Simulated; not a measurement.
## YRh₂Si₂: pressure against volume

YRh₂Si₂, I4/mmm, a = 4.012 Å, c = 9.921 Å. The structure is a COD entry; whether it is the stable form wasn't checked. The program: PBEsol, PAW, 420 eV, Γ-centred 12×12×12 mesh on 5 atoms, Gaussian smearing 0.10 eV; no spin polarisation. Shape and atoms are relaxed at each volume; pressure is positive in compression.

```tsv
V (Å³/atom)	P (GPa)
15.010	12.02
15.489	?
15.968	0.00
16.447	-4.61
16.926	-8.45
```

Q: Take V0 = 15.968 Å³/atom, fit the third-order Birch–Murnaghan form to the other rows, and predict the missing pressure.

A: With the Eulerian strain f = ½[(V0/V)^(2/3) − 1] and y = P/[3f(1 + 2f)^(5/2)], the form is the line y = B0 + 1.5 B0 (B0′ − 4) f. Rows (f, y): 0.02105, 171.7; -0.00976, 165.4; -0.01905, 162.9. Means f = -0.002587, y = 166.67; Σ(Δf)² = 0.0008812, ΣΔfΔy = 0.1901; the slope is their ratio. y = 167.2 + 215.7 f GPa, so B0 = 167.2 GPa and B0′ = 4 + 2 × (215.7)/(3 × 167.2) = 4.86. At V = 15.489, f = 0.01026, y = 169.41 and P = 5.49 GPa. The run gave 5.49 GPa, the same to the digits shown.

Wall times with 5 atoms in the input, where recorded: PBEsol fixed-volume relaxation (4 runs), 1.9 to 2.5 min each; PBEsol cell relaxation, 2.5 min. They ran on one thread of Arm Neoverse V1. Each time covers all that its run computed. The hosts were shared, and the program was a development build.
